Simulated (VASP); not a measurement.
# AgRhO2 under changes of volume

One of the cells (13.601 Å³/atom); the others are scaled copies at fixed shape and fractional positions:

```
CELL_PARAMETERS angstrom
1.56954 0.90618 6.37506
-1.56954 0.90618 6.37506
0.00000 -1.81235 6.37506
ATOMIC_POSITIONS crystal
Ag 0.00000 0.00000 0.00000
Rh 0.50000 0.50000 0.50000
O 0.11303 0.11303 0.11303
O 0.88697 0.88697 0.88697
```

The cell comes from a database or a generator and needn't be the stable form of this composition.

- Program: VASP 6.6.1
- Functional: PBE
- Potentials or basis: VASP PAW PBE potentials, release 64 (Ag, Rh_pv, O)
- Cutoff: 520 eV
- k mesh: 10 × 10 × 10
- Occupations: fermi-dirac, width 0.05 eV
- Spin: no spin polarisation

```csv
volume (Å³/atom),energy over the lowest point (meV/atom),pressure (GPa),gap on the mesh (eV),largest force (eV/Å)
12.534,?,?,?,?
12.801,4.12,4.1,0.48,0.138
13.067,0.00,0.5,0.46,0.007
13.601,7.90,-5.4,0.41,0.263
13.867,18.71,-7.9,0.39,0.375
14.134,33.41,-10.1,0.36,0.477
```

Problem. What does the run at 12.534 Å³/atom give?

Solution. Energy over the lowest point 14.55 meV/atom; pressure 8.1 GPa; gap on the mesh 0.51 eV; largest force 0.296 eV/Å.

Worked out: A Birch-Murnaghan fit of order 3 (a polynomial in V^(-2/3)) to the other rows has its minimum at 13.13 Å³/atom with B0 = V·E''(V) = 161 GPa and B' = 5.0 at fixed shape and positions, which overstates the stiffness. It gives 14.61 meV/atom at 12.534 Å³/atom, against the run's 14.55, and -dE/dV = 8.4 GPa, against 8.1. A straight line through the other rows of the gap, of slope -1.2 eV per unit of ln V, extrapolates to 0.51 eV, against the run's 0.51.

Energies are extrapolated to zero smearing.

A mesh can miss the band edges. Spin-orbit coupling on Ag, Rh is left out.

Time and hardware: 6 timed runs behind this (PBE equation of state; inputs of 4 atoms) needed 4.8 to 7.1 min of wall time each (median 6.2 min), on one MPI rank of AMD EPYC 9R45 (Zen 5). Launch command: `mpirun -np 1 vasp_std > vasp.out`. The hosts were shared, so the times are rough.
